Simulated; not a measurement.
**Lattice vibrations of MgH2O2 at Γ at 15 GPa**

These are results of DFT LDA, scalar-relativistic, plane waves, PAW, not measurements. Plane waves to 420 eV; Γ-centred k mesh 9×9×6; fixed occupations. No spin polarisation. Phonons by linear response, acoustic sum rule imposed.

The cell, relaxed at 15 GPa:
```yaml
crystal:
  lattice:
    - [2.97866, 0.00000, 0.00000]
    - [-1.48933, 2.57960, 0.00000]
    - [0.00000, 0.00000, 4.17250]
  atoms:
    - { symbol: Mg, position: [0.00000, 0.00000, 0.00000] }
    - { symbol: H, position: [0.33333, 0.66667, 0.48024] }
    - { symbol: H, position: [0.66667, 0.33333, 0.51976] }
    - { symbol: O, position: [0.33333, 0.66667, 0.24622] }
    - { symbol: O, position: [0.66667, 0.33333, 0.75378] }
```

The crystal is built of layers and no dispersion correction was added, so the binding between them is poorly described, and with it their spacing and whatever depends on it. Other phases may be more stable at this pressure.

Task: Give the high-frequency dielectric tensor ε∞.

Result:
```
2.87 0.00 0.00
0.00 2.87 0.00
0.00 0.00 2.84
```

Task: Give the Born effective charges.

Result:
```
       atom Z*xx Z*yy Z*zz mean
Mg (atom 1)   1.98   1.98   2.05   2.01
 H (atom 2)   0.57   0.57   0.59   0.58
 O (atom 4)  -1.56  -1.56  -1.62  -1.58
```

Task: How large is the static dielectric tensor with the ions free to move, and what share of it is ionic?

Result:
```
31.4  0.0  0.0
 0.0 31.4  0.0
 0.0  0.0  4.7
```
The ions give 87 % of its trace.

Cost: 1 run of about 1.7 core-minutes, on Arm Neoverse N1 (shared hosts).